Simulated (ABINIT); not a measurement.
Crystal: CsGeI3.

```
Cs I Ge
1.0
     4.17910    2.41280    3.53660
    -4.17910    2.41280    3.53660
     0.00000   -4.82561    3.53660
Cs I Ge
1 3 1
Direct
  0.01000 0.01000 0.01000
  0.99874 0.50693 0.50693
  0.50693 0.50693 0.99874
  0.50693 0.99874 0.50693
  0.53943 0.53943 0.53943
```

Base run:

| Property | Result |
| --- | --- |
| Program | ABINIT 10.8.3 (patched build) |
| Functional | PBEsol |
| Potentials or basis | PseudoDojo NC SR PBEsol v0.4.1 standard |
| Cutoff | 952 eV |
| k mesh | 4 × 4 × 4 |
| Occupations | fermi-dirac, width 0.05 eV |
| Spin | no spin polarisation |

Its results: band gap on the k mesh 0.75 eV, direct; pressure -0.5 GPa; largest force 0.080 eV/Å.

Question: The run is repeated on the same cell with these changes: functional from PBEsol to PBE; potentials or basis from PseudoDojo NC SR PBEsol v0.4.1 standard to PseudoDojo NC SR PBE v0.4.1 standard; cutoff from 952 eV to 1088 eV. What comes out?

Answer: Band gap on the k mesh 0.79 eV, direct; pressure 1.1 GPa; largest force 0.134 eV/Å.

Caveats: spin-orbit coupling is left out, which moves the levels of the heavy elements.

A k mesh can miss the band edges.

Wall times with 5 atoms in the input: PBEsol single point, 5.6 min; PBE single point, 7.3 min. They ran on one thread of Arm Neoverse V1. Launch command: `abinit run.abi > log 2>&1`. The times give a sense of scale, and aren't a controlled comparison. The hosts were shared with other jobs, which can slow a run.
